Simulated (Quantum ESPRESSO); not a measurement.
AlAs: phonon spectrum and thermodynamics under several settings

```
As Al
1.0
     0.00000    2.83040    2.83040
     2.83040    0.00000    2.83040
     2.83040    2.83040    0.00000
As Al
1 1
Direct
  0.75000 0.75000 0.75000
  0.00000 0.00000 0.00000
```

All runs used Quantum ESPRESSO 7.5; k mesh 4 × 4 × 4, shifted; relaxed cell; no spin polarisation; cutoff 612 eV; occupations smeared at first, fixed for the response; q mesh 4 × 4 × 4.

```tsv
level	potentials	volume (Å³/atom)	highest frequency (cm⁻¹)	zero-point energy (meV/atom)	entropy at room temperature (k_B/atom)
LDA	GBRV 1.5 LDA	22.38	394	44.0	3.29
PBE	GBRV 1.5 PBE	?	?	?	?
PBEsol	GBRV 1.5 PBEsol	22.90	389	43.3	3.34
```

Problem. What stands in the row left open?

Solution. Volume 23.57 Å³/atom; highest frequency 381 cm⁻¹; zero-point energy 42.5 meV/atom; entropy at room temperature 3.35 k_B/atom.

Timing: 3 timed runs behind this took 14 to 15 min of wall time each, on one thread of Intel Xeon 6975P-C (Granite Rapids). The hosts were shared with other jobs, which can slow a run.
